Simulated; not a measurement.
Runs of the program on TiNi. It takes space group Pm-3m (No. 221, cubic). Conventional cell: a = 2.988 Å, b = 2.988 Å, c = 2.988 Å, α = 90.00°, β = 90.00°, γ = 90.00°. Ni (site symmetry m-3m) has 8 Ti at 2.59 Å as nearest neighbours. Around Ti (site symmetry m-3m) lie 8 Ni at 2.59 Å. The cell comes from a database or a generator and needn't be the stable form of this composition.

```csv
task,level,cell,k mesh,cutoff (eV),smearing,gap on the mesh (eV),pressure (GPa),moment (μB),relaxed volume (Å³/atom)
single point,PBE,as given,9 × 9 × 9,280,gaussian 0.028 eV,none,3.8,(b),-
relaxation of cell and atoms,PBEsol,relaxed,9 × 9 × 9,-,fermi-dirac 0.05 eV,-,0.0,0.00,13.10
elastic constants,LDA,as given,7 × 7 × 7,296,fermi-dirac 0.05 eV,none,-8.9,0.00,-
relaxation of cell and atoms,LDA,relaxed,7 × 7 × 7,-,fermi-dirac 0.05 eV,-,0.0,0.00,12.66
relaxation of cell and atoms,BLYP,relaxed,7 × 7 × 7,-,fermi-dirac 0.05 eV,-,0.0,0.00,(a)
```

Alike in all rows: potentials or basis all-electron LAPW, scalar-relativistic; spin collinear, ferromagnetic start; basis error allowed 0.001 eV/atom.

Q: Fill in the values left out.

A: (a) 14.10; (b) 0.35.

Caveats: the starting moments weren't kept (some runs); the k mesh is thin for a metal, which can move the energy by tens of meV per atom (some runs); a metal's response needs a denser mesh (some runs); the cell is more than 3 GPa from zero pressure, which shifts response properties (some runs); the program listed the state as in doubt (some runs); elastic constants of metals need much finer meshes, so these are rough (some runs).

A gap of «none» marks a metal or a gap under the smearing width.

The runs don't all hold the same shells in valence.

Wall times with 2 atoms in the input: PBE single point, 14 s; LDA cell relaxation, 21 s; BLYP cell relaxation, 26 s; PBEsol cell relaxation, 33 s; LDA elastic-constant run, 45 s. They ran on 2 threads of Arm Neoverse V1. Launch command: `dft run input.yaml --threads 2 --pin off --max-ram 6144MiB --backend cpu --events-out ev --progress --plain --runs-dir out`. This isn't a like-for-like benchmark. The hosts were shared, and the program was a development build.
